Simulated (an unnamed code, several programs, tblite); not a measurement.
Energy against volume for an 8-atom cell of CsLuS₂ (P6_3/mmc) from a materials database, at fixed shape and fractional coordinates, computed by several methods (PBE and r2SCAN, where shown, with plane waves in the unnamed code); the cell shown is that of r2SCAN. With free coordinates or axes held, a curve is too stiff, and on another method's shape its minimum isn't the method's own volume. The symmetry is P6_3/mmc (No. 194, hexagonal); a = 3.998 Å, c = 16.040 Å in the conventional setting, 27.75 Å³ an atom. Cs is surrounded by 6 S at 3.46 Å; Lu is surrounded by 6 S at 2.72 Å; S is surrounded by 3 Lu at 2.72 Å and 3 Cs at 3.46 Å. Calculated for a static, non-magnetic cell. Energies count from each curve's lowest point; fits are third-order Birch-Murnaghan.

```
CELL_PARAMETERS angstrom
3.99763 0.00000 0.00000
-1.99882 3.46205 0.00000
0.00000 0.00000 16.03970
ATOMIC_POSITIONS crystal
Cs 0.33333 0.66667 0.25000
Cs 0.66667 0.33333 0.75000
Lu 0.00000 0.00000 0.50000
Lu 0.00000 0.00000 0.00000
S 0.33333 0.66667 0.91049
S 0.66667 0.33333 0.08951
S 0.66667 0.33333 0.41049
S 0.33333 0.66667 0.58951
```

Q: r2SCAN, on the shape of its own relaxed cell, gives
```tsv
V (Å³/atom)	E (meV/atom)
26.084	19.36
26.916	4.63
27.749	0.00
28.581	4.02
29.414	15.44
```
What equilibrium volume and bulk modulus follow?

A: V₀ = 27.76 Å³ an atom and B₀ = 55 GPa.

GFN2-xTB (tblite), on the shape of the cell shown, as a cluster of 72 atoms at the zone centre:
```
V (Å³/atom)  E (meV/atom)
     24.419         54.74
     26.084         15.11
     27.749          0.00
     29.414          2.66
     31.079         18.05
```
V₀ = 28.28 Å³ an atom and B₀ = 26 GPa.

light PBE (260 eV, its own mesh), on the shape of the cell shown:
```tsv
V (Å³/atom)	E (meV/atom)
25.529	50.91
26.639	17.77
27.749	0.69
28.859	0.00
29.969	15.02
31.079	35.40
```
The points scatter about a smooth fit, as a low cutoff and a light mesh can make them, so no fit is quoted.

PBE, on the shape of its own relaxed cell:

| V (Å³/atom) | E (meV/atom) |
| --- | --- |
| 26.471 | 17.63 |
| 27.316 | 4.18 |
| 28.161 | 0.00 |
| 29.006 | 3.77 |
| 29.851 | 14.35 |

V₀ = 28.16 Å³ an atom and B₀ = 50 GPa.

Wall-clock times, where recorded: PBE single point in the unnamed code (11 runs, 8 atoms), 1.6 to 5.8 s each on 2 threads; r2SCAN single point in the unnamed code (5 runs, 8 atoms), 11 to 12 s each on 2 threads. They ran on Arm Neoverse V2. The times give a sense of scale, and aren't a controlled comparison. The hosts were shared with other jobs. The unnamed code was a development build.
